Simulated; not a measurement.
Coordination and Cl-35 quadrupole coupling in Li6VCl8

Cell: an entry of the Crystallography Open Database (COD) whose atoms were relaxed with PBE, the cell held.

Space group Fm-3m (No. 225); a = 10.2940 Å.

```
site  Wyckoff  site symmetry       x       y       z
  Li      24d           m.mm  0.0000  0.2500  0.2500
   V       4a           m-3m  0.0000  0.0000  0.0000
 Cl8       8c           -43m  0.2500  0.2500  0.2500
Cl10      24e           4m.m  0.2409  0.5000  0.5000
```

One atom of each set is listed; the run and its k-mesh use a cell of 15 atoms with edges of 7.28, 7.28, 7.28 Å.

Computed with an electronic-structure code: DFT, PBE, plane waves and PAW, scalar-relativistic, collinear spin, 420 eV cutoff, Γ-centred 5×5×5 k-points, Fermi–Dirac smearing 0.02 eV. Start moments as typed (μB): 3 on each V, none on the rest.

Q(Cl-35) = -81.12 mb.

**Question.** Order the Cl environments from the weakest to the strongest quadrupole coupling.
A. Cl10: 1 V at 2.48 Å, 4 Li at 2.58 Å
B. Cl8: 6 Li at 2.57 Å

**Answer.** B (0 MHz, η = –), A (5.10 MHz, η = 0.00).

An axis of threefold or higher order runs through Cl10, so V_zz lies along it and η is zero. Cl8 sits on a cubic site, where every gradient vanishes.

All moments are parallel here, as the start or the cell imposes; many such compounds order antiparallel, where fields and spin densities carried over to other atoms largely cancel. The magnetic order is the one that the run reached from its start moments, not necessarily the measured one.

Run time: the run behind this (15 atoms in its input) took 39 s (wall time) on one thread of Intel Xeon 6975P-C (Granite Rapids). The command was `dft run input.yaml --threads 1 --pin off --max-ram 2560MiB --backend cpu --events-out ev --progress --plain --runs-dir out`. The host was shared with other jobs. The program was a development build.
